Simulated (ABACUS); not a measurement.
ErB2:

```
Er B
1.0
     3.28000    0.00000    0.00000
    -1.64000    2.84056    0.00000
     0.00000    0.00000    3.79000
Er B
1 2
Direct
  0.00000 0.00000 0.00000
  0.66667 0.33333 0.50000
  0.33333 0.66667 0.50000
```

```yaml
Program: ABACUS 3.10.1
Task: single point
Functional: PBE
Potentials_or_basis: PseudoDojo NC SR 0.4.1 PBE standard, lanthanides 3+ (f in core)
Cutoff: 1034 eV
Density_cutoff: 4136 eV
Basis: plane waves
k_mesh: 9 × 9 × 7
Occupations: fermi-dirac, width 0.05 eV
Spin: collinear spin, ferromagnetic start
Starting_moments: "[1.0, 1.0, 1.0] μB"
```

On this cell: largest force under 0.003 eV/Å; net moment 0.00 μB per cell; band gap on the k mesh none (metal or under the smearing width).

The same run follows on a disturbed copy (atoms moved at random, drawn with an rms of 0.05 Å):

```xyz
3
Lattice="3.2800 0.0000 0.0000 -1.6400 2.8406 0.0000 0.0000 0.0000 3.7900" Properties=species:S:1:pos:R:3 pbc="T T T"
Er   -0.0218    0.0189    0.0000
B     1.6429    0.9294    1.8618
B     0.0141    1.9424    1.8692
```

Problem. What changes?

Solution. The energy (extrapolated to zero smearing) moves by +9.3 meV/atom; largest force 0.633 eV/Å; net moment 0.00 μB per cell; band gap on the k mesh none (metal or under the smearing width).

Forces on the atoms (eV/Å):
```
Er   0.254 -0.024 -0.253
B   -0.049  0.606  0.177
B   -0.205 -0.582  0.076
```

Caveats: the magnetic or orbital state may not be the lowest; all typed moments are zero, and the program then starts from 1 μB on every atom; there are fewer bands than atomic start orbitals, so a level may be missed at k points of high symmetry; spin-orbit coupling is left out, which moves the levels of the heavy elements; the 4f electrons are frozen in the core as for a trivalent ion, so they carry no moment and show no levels.

Of two timed runs behind this (PBE single point; inputs of 3 atoms), the shorter needed 12 s of wall time and the longer 82 s, on 4 MPI ranks of Intel Xeon Platinum 8559C (Emerald Rapids). Launch command: `OMP_NUM_THREADS=1 mpirun -np 4 abacus > log`. The hosts were shared, so the times are rough.
